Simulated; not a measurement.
**As on a Se site in Ga2Se3**

Theory: DFT PBE, scalar-relativistic, plane waves, PAW. (420 eV cutoff, 2×2×2 k-mesh, shifted by half a step, Gaussian smearing of 0.01 eV, collinear spin)

Host crystal, relaxed:

```
Ga Se
1.0
     3.40296   -5.99107   -0.01139
     3.40296    5.99107   -0.01139
    -2.13834    0.00000    6.42082
Ga Se
4 6
Direct
  0.21767 0.71903 0.99478
  0.71903 0.21767 0.49478
  0.58628 0.41549 0.99885
  0.41549 0.58628 0.49885
  0.61384 0.09841 0.10774
  0.09841 0.61384 0.60774
  0.25966 0.41497 0.11329
  0.41497 0.25966 0.61329
  0.95351 0.78073 0.13774
  0.78073 0.95351 0.63774
```

Supercell of 40 atoms, rows in host cell vectors: 1 0 -1; 0 -1 1; -2 -1 -1. Atoms relax at the host's cell, keeping the symmetry that the supercell leaves at the site. The cell is small, so energies carry finite-size errors of tenths of an eV. The host's Kohn–Sham gap is 1.04 eV. Atoms are taken from and returned to the elements' standard states.

Defect: As on a Se site set at (0.614, 0.098, 0.108) of the host cell. Before relaxation its nearest neighbours are 1 Ga at 2.48 Å, 2 Ga at 2.50 Å.

```tsv
charge	E_f at the valence band top (eV)	moment (μB)	largest move (Å)	atoms near the site
0	1.40	1.00	0.36	2 Ga at 2.47 Å, 1 Ga at 2.51 Å
```

Run times: 5 of the runs behind this (inputs of 2 to 40 atoms) took 9.8 s to 23 min of wall time each (median 28 s), on 1 to 4 threads of virtual AMD Turin (Zen 5), where recorded. For example: PBE single point, 66 s on 4 threads; PBE relaxation, 23 min on 4 threads. This isn't a like-for-like benchmark. Some machines were shared, so the times are rough. The program was a development build.
